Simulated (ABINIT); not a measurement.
A run of ABINIT 10.8.3 (patched build):

Contents of run.abi:

```
pp_dirpath "./"
pseudos "Pt.GGA_PBE-JTH.xml, In.GGA_PBE-JTH.xml"

acell 3*1.0 Angstrom
rprim
     3.5731768804    -2.0691680000     0.0000000000
     3.5731768804     2.0691680000     0.0000000000
    -0.0153008789     0.0000000000     5.0136178949
ntypat 2
znucl 78 49
natom 3
typat 1 2 2
xred
     0.0000000000     0.0000000000     0.5000000000
     0.3332145000     0.3332145000     0.2271060000
     0.6667855000     0.6667855000     0.7728940000
chkprim 0
chksymtnons 0
tolsym 1.0e-6

ecut 598.650497 eV
pawecutdg 44.0
pawxcdev 0

kptopt 1
ngkpt 8 8 6
nshiftk 1
shiftk 0.0 0.0 0.0

ixc 11

nband 22
occopt 3
tsmear 0.00183747

nstep 100
tolvrs 1.0e-9

iomode 3
prtwf 0
prtden 0
prteig 0
prtebands 0
enunit 1
```

Potentials or basis: JTH PAW PBE v2.0.

The run is started by

```sh
$ abinit run.abi > log 2>&1
```

Hardware: 1 thread of Arm Neoverse V1, on a shared host.

Q: Estimate the wall time of this run.

A: Run time: 6.5 min on 1 thread of Arm Neoverse V1 (shared host), peak memory 0.29 GiB. Counts: scf iterations 19, mpi ranks 1, k points 114, bands 22, plane waves 2494.
